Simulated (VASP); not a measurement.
A calculation with VASP 6.6.1 of In2Co3S2 (ASE script, structure typed inline):

File run.py:

```python
from ase import Atoms
from ase.calculators.vasp import Vasp
from ase.dft.bandgap import bandgap

atoms = Atoms(
    ['In', 'In', 'Co', 'Co', 'Co', 'S', 'S'],
    cell=[[2.6584946312, 1.534882591, 4.5552924536], [-2.6584946312, 1.534882591, 4.5552924536], [0.0, -3.0697651819, 4.5552924536]],
    scaled_positions=[[0.5, 0.5, 0.5], [0.0, 0.0, 0.0], [0.5, 0.0, 0.0], [0.0, 0.5, 0.0], [0.0, 0.0, 0.5], [0.279, 0.279, 0.279], [0.721, 0.721, 0.721]],
    pbc=True,
)
atoms.set_initial_magnetic_moments([0.0, 0.0, 2.0, 2.0, 2.0, 0.0, 0.0])
calc = Vasp(
    directory='calc',
    xc='lda',
    pp='LDA',
    setups='recommended',
    prec='Accurate',
    encut=520,
    ediff=1e-06,
    ismear=0,
    sigma=0.1,
    lreal=False,
    lasph=True,
    nelm=150,
    algo='Normal',
    isif=2,
    lwave=False,
    lcharg=False,
    ispin=2,
    lorbit=11,
    lmaxmix=4,
    kpts=[6, 6, 6],
    gamma=True,
    nbands=46,
)
atoms.calc = calc

print('energy (eV):', atoms.get_potential_energy())
print('free energy (eV):', atoms.get_potential_energy(force_consistent=True))
print('forces (eV/A):')
print(atoms.get_forces())
print('stress (eV/A^3, Voigt):', atoms.get_stress())
print('Fermi level (eV):', calc.get_fermi_level())
print('moment (muB):', atoms.get_magnetic_moment())
print('site moments (muB):', atoms.get_magnetic_moments())
gap, top, bottom = bandgap(calc)
print('band gap (eV):', gap, 'from (spin, k, band)', top, 'to', bottom)
```

Potentials or basis: VASP PAW LDA potentials, release 64 (In_d, Co, S).

Command:

```bash
$ python run.py
```

**Question.** Write the same calculation in another form: native input, structure from a POSCAR.

**Answer.** As run:

Contents of INCAR:

```
ALGO     = Fast           # electronic algorithm
EDIFF    = 1E-7           # SCF threshold, eV
ENCUT    = 520            # plane-wave cutoff, eV
ISIF     = 2              # what is computed and relaxed
ISMEAR   = 0              # smearing method
ISPIN    = 2              # spin polarisation
LASPH    = True           # aspherical terms in the spheres
LCHARG   = False          # write CHGCAR
LMAXMIX  = 4              # l up to which the mixer works
LORBIT   = 11             # projections on sites
LREAL    = False          # projectors in reciprocal space
LWAVE    = False          # write WAVECAR
MAGMOM   = 0 0 2 2 2 0 0  # initial moments
NBANDS   = 46             # bands
NELM     = 120            # most SCF steps
PREC     = Accurate       # precision mode
SIGMA    = 0.1            # smearing width, eV
```

The input KPOINTS:

```
k-points
0
Gamma
  6 6 6
```

POSCAR

```
In2Co3S2
5.4931
    0.483969822359      0.279420107225      0.829275355191
   -0.483969822359      0.279420107225      0.829275355191
    0.000000000000     -0.558840214433      0.829275355191
In Co S
2 3 2
Direct
    0.5000000000      0.5000000000      0.5000000000
    0.0000000000      0.0000000000      0.0000000000
    0.5000000000      0.0000000000      0.0000000000
    0.0000000000      0.5000000000      0.0000000000
    0.0000000000      0.0000000000      0.5000000000
    0.2790000000      0.2790000000      0.2790000000
    0.7210000000      0.7210000000      0.7210000000
```

Potentials or basis: VASP PAW LDA potentials, release 64 (In_d, Co, S).

Run with:

```console
$ cat potpaw_LDA.64/In_d/POTCAR potpaw_LDA.64/Co/POTCAR potpaw_LDA.64/S/POTCAR > POTCAR
$ mpirun -np 1 vasp_std > vasp.out
```

Both were run:

|  | ASE script, structure typed inline | native input, structure from a POSCAR |
| --- | --- | --- |
| Pressure | -10.3 GPa | -10.3 GPa |
| Largest force | 1.119 eV/Å | 1.119 eV/Å |
| Band gap on the k mesh | none (metal or under the smearing width) | none (metal or under the smearing width) |
| Net moment | 0.00 μB per cell | 0.00 μB per cell |
| Valence electrons inside the program's atomic spheres | In 11.46, 11.37; Co 8.40; S 3.67 | In 11.46, 11.37; Co 8.40; S 3.67 |

Keys that steer only the numerical path or the files written may differ.

Caveat: the starting moments collapsed, and a magnetic state may lie lower; forces of over 1 eV/Å show positions far from the minimum, so gaps and moduli don't describe the material at rest.

Cost: of two timed runs behind this (LDA single point; inputs of 7 atoms), the shorter needed 4.2 min of wall time and the longer 5.5 min, on one MPI rank of Intel Xeon 6975P-C (Granite Rapids). The hosts were shared, so the times are rough.
